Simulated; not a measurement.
# Hf2S: how settings move the results

An exercise on one series of results from a longer session: the logs are not shown, and one member is left open.

Program: an electronic-structure code. Level of theory: DFT r2SCAN, scalar-relativistic, plane waves, PAW for the base; runs at other levels say so in their headings and inputs. These are calculated values, not measurements.

1 further run of the same task is left out (set aside as unsound or not needed).

## The starting structure

Symmetry: P6_3/mmc, No. 194, hexagonal system. Conventional cell: a = 3.374 Å, b = 3.374 Å, c = 11.717 Å, α = 90.00°, β = 90.00°, γ = 120.00°. Around Hf (site symmetry 3m) lie 3 S at 2.62 Å. S (site symmetry -6m2) has 6 Hf at 2.62 Å in its first shell of neighbours.

Structure file:

```
CELL_PARAMETERS angstrom
3.37427 0.00000 0.00000
-1.68714 2.92221 0.00000
0.00000 0.00000 11.71741
ATOMIC_POSITIONS crystal
Hf 0.66667 0.33333 0.89981
Hf 0.33333 0.66667 0.39981
Hf 0.66667 0.33333 0.60019
Hf 0.33333 0.66667 0.10019
S 0.00000 0.00000 0.75000
S 0.00000 0.00000 0.25000
```

The structure comes from the Materials Project (structure only); it is used as listed.

## The base run, which the others are set against

input.yaml

```yaml
crystal:
  lattice:
    - [3.3742737662, 0.0, 0.0]
    - [-1.6871368831, 2.9222068008, 0.0]
    - [0.0, 0.0, 11.71740703]
  atoms:
    - { symbol: Hf, position: [0.66666667, 0.33333333, 0.89981164] }
    - { symbol: Hf, position: [0.33333333, 0.66666667, 0.39981164] }
    - { symbol: Hf, position: [0.66666667, 0.33333333, 0.60018836] }
    - { symbol: Hf, position: [0.33333333, 0.66666667, 0.10018836] }
    - { symbol: S, position: [0.0, 0.0, 0.75] }
    - { symbol: S, position: [0.0, 0.0, 0.25] }
basis:
  ecutwfc: 500
kpoints:
  mp_grid: { grid: [12, 12, 4] }
hamiltonian:
  xc: r2scan
scf:
  occupations: { method: gaussian, width: 0.1 }
output:
  forces: true
  stress: true
  eigenvalues: true
  populations: true
  write_density: true
  write_potential: true
  elf: true
  volumetric_format: npy
```

It was run beforehand and gave: -10791.8154 eV/atom at zero smearing, pressure 0.89 GPa, largest force 0.015 eV/Å, no gap on the mesh, in 8 SCF cycles and 32 s.

The first run:

input.yaml

```yaml
crystal:
  lattice:
    - [3.3742737662, 0.0, 0.0]
    - [-1.6871368831, 2.9222068008, 0.0]
    - [0.0, 0.0, 11.71740703]
  atoms:
    - { symbol: Hf, position: [0.6666666667, 0.3333333333, 0.89981164] }
    - { symbol: Hf, position: [0.3333333333, 0.6666666667, 0.39981164] }
    - { symbol: Hf, position: [0.6666666667, 0.3333333333, 0.60018836] }
    - { symbol: Hf, position: [0.3333333333, 0.6666666667, 0.10018836] }
    - { symbol: S, position: [0.0, 0.0, 0.75] }
    - { symbol: S, position: [0.0, 0.0, 0.25] }
basis:
  ecutwfc: 420
kpoints:
  mp_grid: { grid: [12, 12, 4] }
hamiltonian:
  xc: lda
scf:
  occupations: { method: gaussian, width: 0.1 }
output:
  forces: true
  stress: true
  eigenvalues: true
```

Launch:

```
$ dft run input.yaml --threads 1 --pin off --max-ram 2560MiB --backend cpu --events-out ev --progress --plain --runs-dir out
```

Among the steps run: Functional: LDA; Functional: PBE; Functional set to PBEsol.

One of the session's tables, all rows but one given; the rest of the session is left out.

It belongs to the step «What the functional changes». 

| functional | largest force (eV/Å) |
| --- | --- |
| r2SCAN | 0.015 |
| LDA | 0.170 |
| PBE | 0.086 |
| PBEsol | ? |

Estimate the missing values for PBEsol.

**Answer.** largest force (eV/Å): 0.195. In the column «largest force (eV/Å)» it is the highest.

Wall time of the runs with 6 atoms in the input, where recorded: PBEsol single point, 11 s; PBE single point, 11 s; LDA single point, 11 s; r2SCAN single point, 43 s; r2SCAN single point with spin-orbit coupling, 3.8 min. They ran on one thread of Intel Xeon 6975P-C (Granite Rapids) or Intel Xeon Platinum 8488C (Sapphire Rapids). This isn't a like-for-like benchmark. The hosts were shared, so the times are rough. The program was a development build.
